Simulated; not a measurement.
Crystal: HgS.

```
Hg S
1.0
     0.00000    2.92585    2.92585
     2.92585    0.00000    2.92585
     2.92585    2.92585    0.00000
Hg S
1 1
Direct
  0.00000 0.00000 0.00000
  0.75000 0.75000 0.75000
```

Measurements of this composition are mostly on another form, of space group No. 152.

```yaml
Program: an electronic-structure code
Task: relaxation of cell and atoms
Functional: RPBE
Dispersion: D3(BJ)
Potentials_or_basis: built-in PAW
Cutoff: "420 eV (not typed: the program's choice for these potentials)"
k_mesh: 8 × 8 × 8
Occupations: fermi-dirac, width 0.05 eV
Spin: no spin polarisation
```

At the start: volume 25.05 Å³/atom.

Question: How do energy, volume and symmetry change on relaxing?

Answer: It ends after 4 steps and the volume is 23.89 Å³/atom (-4.6 %); space group F-43m (No. 216, to 0.05 Å).

The path:
```tsv
step	energy change (eV)	largest force (eV/Å)	volume (Å³)
1	0.0000	0.0000	50.09
2	-0.0225	0.0000	47.72
3	-0.0225	0.0000	47.78
4	-0.0220	0.0000	47.78
```

Final structure:
```
Hg S
1.0
     0.00000    2.88011    2.88011
     2.88011    0.00000    2.88011
     2.88011    2.88011    0.00000
Hg S
1 1
Direct
  0.00000 0.00000 0.00000
  0.75000 0.75000 0.75000
```

Caveat: the plane-wave basis is chosen anew once the cell has moved, so the energies of steps on either side of that aren't comparable; the PAW data sets come from PBE, with cores solved anew for the run's functional, which leaves a small shift of forces and pressure.

The RPBE+D3(BJ) cell relaxation behind this (2 atoms in its input) took 9.8 s (wall time) on 2 threads of Intel Xeon at 2.5 GHz (Skylake/Cascade Lake), with a peak memory of 0.37 GiB. The command was `dft run input.yaml --threads 2 --pin off --max-ram 5632MiB --backend cpu --events-out ev --progress --plain --runs-dir out`. The host was shared with other jobs. The program was a development build.
